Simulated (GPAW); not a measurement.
**YTe in GPAW: convergence with convergence criteria**

YTe:

```
CELL_PARAMETERS angstrom
0.00000 3.04000 3.04000
3.04000 0.00000 3.04000
3.04000 3.04000 0.00000
ATOMIC_POSITIONS crystal
Te 0.00000 0.00000 0.00000
Y 0.50000 0.50000 0.50000
```

* Program: GPAW 26.7.0
* Task: convergence study
* Functional: r2SCAN
* Potentials or basis: GPAW PAW data sets (gpaw-data 1.2.1)
* Cutoff: 600 eV
* Basis: pw
* k mesh: 8 × 8 × 8
* Occupations: fermi-dirac, width 0.05 eV
* Spin: no spin polarisation

These are the settings of the first run; the series varies convergence criteria, with any setting tied to it.

Hardware: 1 thread of Arm Neoverse N1 (shared host).

Task: The values tried are density=0.001 energy=0.01 eigenstates=0.0001, default, density=1e-05 energy=1e-05, density=1e-05 forces=0.0001, density=1e-06 energy=1e-06 eigenstates=1e-10, loosest first. From which on does the pressure stay within 0.1 GPa of the tightest run that finished?

Result: From default on.

| convergence criteria | energy less the tightest run, at zero smearing (meV/atom) | pressure (GPa) | SCF cycles | CPU time (s) | peak memory (GiB) |
| --- | --- | --- | --- | --- | --- |
| density=0.001 energy=0.01 eigenstates=0.0001 | 0.00 | 2.71 | 11 | 88 | 0.31 |
| default | 0.00 | 2.88 | 14 | 130 | 0.31 |
| density=1e-05 energy=1e-05 | 0.00 | 2.87 | 16 | 150 | 0.31 |
| density=1e-05 forces=0.0001 | 0.00 | 2.87 | 17 | 150 | 0.31 |
| density=1e-06 energy=1e-06 eigenstates=1e-10 | 0.00 | 2.87 | 18 | 170 | 0.31 |

Against the tightest run, the energy stays within 1 meV/atom from density=0.001 energy=0.01 eigenstates=0.0001 on. The tightest run that finished is the yardstick and may itself not be fully converged.

Caveat, for the tightest run too: the PAW data sets were made with another functional, which shifts forces and pressure a little. The run has no spin-orbit coupling, so splittings on Te are missing.
